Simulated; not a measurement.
**Step by step: TaRu, relaxation of cell and atoms**

Theory: DFT, PBE, all-electron LAPW, scalar-relativistic.

Command: `dft run input.yaml --threads 1 --pin off --max-ram 2048MiB --backend cpu --events-out ev --progress --plain --runs-dir out` The run took 2.2 min on 1 thread of Arm Neoverse N1, with other jobs on the host, peak memory 0.44 GiB.

```yaml
crystal:
  lattice:
    - [3.178842, 0.0, 0.0]
    - [0.0, 3.178842, 0.0]
    - [0.0, 0.0, 3.178842]
  atoms:
    - { symbol: Ta, position: [0.5, 0.5, 0.5] }
    - { symbol: Ru, position: [0.0, 0.0, 0.0] }
kpoints:
  mp_grid: { grid: [10, 10, 10] }
scf:
  occupations: { method: fermi_dirac, width: 0.05 }
hamiltonian:
  xc: pbe
  pseudopotentials: { kind: all_electron, lapw: { basis_error: 0.001 } }
output:
  forces: true
  stress: true
relax:
  f_tol: 0.005
  max_steps: 80
  cell: {}
```

Spin polarisation is left out, and whether a magnetic state lies lower isn't shown here.

No spin–orbit coupling, which matters for the heavy atoms here.

The cell is the one relaxed in the Materials Project (mp-12110); entries there can be hypothetical.

Each frame lists the cell vectors (Å), then Cartesian positions (Å); symmetry keeps all forces zero. Free energies count from the first step, -547864.8453 eV.

The walk took 4 evaluations in all; steps that aren't listed are left out.

Step 1: E = 0.0 meV, P = -1.05 GPa

```
cell 3.1788 0.0000 0.0000 0.0000 3.1788 0.0000 0.0000 0.0000 3.1788
Ta    1.5894    1.5894    1.5894
Ru    0.0000    0.0000    0.0000
```

Step 2:

```
cell 3.1641 0.0000 0.0000 0.0000 3.1641 0.0000 0.0000 0.0000 3.1641
Ta    1.5821    1.5821    1.5821
Ru    0.0000    0.0000    0.0000
```

Q: Give the energy, pressure of step 2.

A: E = +1.9 meV, P = 2.48 GPa, step rejected
```
Ta    1.5821    1.5821    1.5821
Ru    0.0000    0.0000    0.0000
```

Q: How does the relaxation end?

A: It converges, with a = 3.174 Å, b = 3.174 Å, c = 3.174 Å, α = 90.00°, β = 90.00°, γ = 90.00° (conventional cell, space group Pm-3m). The last solve (on a basis chosen afresh for the final cell, so its energy is not quite comparable) gives E = -0.4 meV, P = -0.02 GPa:
```
cell 3.1744 0.0000 0.0000 0.0000 3.1744 0.0000 0.0000 0.0000 3.1744
Ta    1.5872    1.5872    1.5872
Ru    0.0000    0.0000    0.0000
```
